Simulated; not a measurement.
# CdPbS2: the effect of functional

CdPbS2:

```
Pb Cd S
1.0
     4.09158    0.00000    0.00000
     0.00000    4.09158    0.00000
     0.00000    0.00000    5.79443
Pb Cd S
1 1 2
Cartesian
  2.0458 2.0458 2.8972
  0.0000 0.0000 0.0000
  2.0458 2.0458 0.0000
  0.0000 0.0000 2.8972
```

The cell comes from a database or a generator and needn't be the stable form of this composition.

Alike in all runs:

- Program: an electronic-structure code
- Task: band structure
- Potentials or basis: all-electron LAPW, scalar-relativistic
- Cutoff: 173 eV (chosen from the basis error)
- Basis error allowed: 0.002 eV/atom
- k mesh: 7 × 7 × 5
- Occupations: fermi-dirac, width 0.05 eV
- Spin: no spin polarisation

Problem. One run gave: pressure -3.7 GPa. Which functional did it use?
A. LDA
B. PBEsol
C. r2SCAN

Solution. B.

```csv
functional,pressure (GPa)
PBEsol,-3.7
LDA,-5.6
r2SCAN,-1.8
```

Timing: 3 timed runs behind this (inputs of 4 atoms) needed 19 to 23 s of wall time each, on 2 threads of Arm Neoverse V1. The hosts were shared, so the times are rough. The program was a development build.
